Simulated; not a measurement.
# Cs$_{2}$RbInF$_{6}$ (Fm-3m), frozen normal mode

All numbers below come from DFT PBEsol, scalar-relativistic, plane waves, PAW. The runs took a 420 eV cutoff, a Γ-centred 4×4×4 mesh and Gaussian smearing (0.05 eV). No spin polarisation. Energies are free energies at this smearing, counted from the undisturbed cell; pressure is positive in compression.

The starting cell (relaxed at this level; it needn't be the usual structure):

```
Cs Rb In F
1.0
     0.00000    4.71771    4.71771
     4.71771    0.00000    4.71771
     4.71771    4.71771    0.00000
Cs Rb In F
2 1 1 6
Direct
  0.75000 0.75000 0.75000
  0.25000 0.25000 0.25000
  0.50000 0.50000 0.50000
  0.00000 0.00000 0.00000
  0.77925 0.22075 0.22075
  0.22075 0.22075 0.77925
  0.22075 0.77925 0.77925
  0.22075 0.77925 0.22075
  0.77925 0.22075 0.77925
  0.77925 0.77925 0.22075
```

A zone-centre mode of this cell is frozen in: each atom moves by x times its row below, so x is the largest displacement.
```
atom ux uy uz
 Cs1   0.000   0.000   0.000
 Cs2   0.000   0.000   0.000
 Rb3   0.000   0.000   0.000
 In4   0.000   0.000   0.000
  F5   0.000   0.000  -0.707
  F6   0.707   0.707   0.000
  F7   0.000   0.000   0.707
  F8   0.000   0.000  -0.707
  F9   0.000   0.000   0.707
 F10  -0.707  -0.707   0.000
```

```
  x (Å)  ΔE (meV/cell)
-0.2600          -26.8
-0.1300           -8.7
 0.0000            0.0
 0.0325           -0.6
 0.0650           -2.3
 0.0975           -5.0
 0.1625          -12.9
 0.1950          -17.6
 0.2275          -22.4
```

Predict the pressure (GPa) at each point.

```
  x (Å) pressure (GPa)
-0.2600            -0.3
-0.1300            -0.1
 0.0000             0.0
 0.0325             0.0
 0.0650             0.0
 0.0975            -0.1
 0.1625            -0.1
 0.1950            -0.2
 0.2275            -0.3
```

Cost: 9 runs of about 2.6 core-minutes in all, on Arm Neoverse V1 (shared hosts).